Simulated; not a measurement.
**CuPd: the effect of functional**

The system is CuPd.

```
CELL_PARAMETERS angstrom
1.34549 0.77682 4.19064
-1.34549 0.77682 4.19064
0.00000 -1.55363 4.19064
ATOMIC_POSITIONS crystal
Pd 0.50000 0.50000 0.50000
Cu 0.00000 0.00000 0.00000
```

The cell comes from a database or a generator and needn't be the stable form of this composition.

The cell isn't the ideal one: volume scaled by 0.98.

Alike in all runs:

```yaml
Program: an electronic-structure code
Task: single point
Potentials_or_basis: built-in PAW
k_mesh: 11 × 11 × 11
Occupations: fermi-dirac, width 0.05 eV
Spin: no spin polarisation
```

Problem. One run gave: pressure -0.5 GPa. Which functional did it use?
A. r2SCAN
B. LDA
C. PBEsol

Solution. C.

```tsv
functional	cutoff	pressure (GPa)
LDA	420 eV (not typed: the program's choice for these potentials)	-6.5
PBEsol	420 eV (not typed: the program's choice for these potentials)	-0.5
r2SCAN	500 eV (not typed: the program's choice for these potentials)	3.0
```

Caveats: the PAW data sets come from PBE, with cores solved anew for the run's functional, which leaves a small shift of forces and pressure.

Wall-clock times with 2 atoms in the input: PBEsol single point, 4.4 s; LDA single point, 5.5 s; r2SCAN single point, 13 s. They ran on one thread of Intel Xeon at 2.3 GHz. Each time covers all that its run computed. The hosts were shared, so the times are rough. The program was a development build.
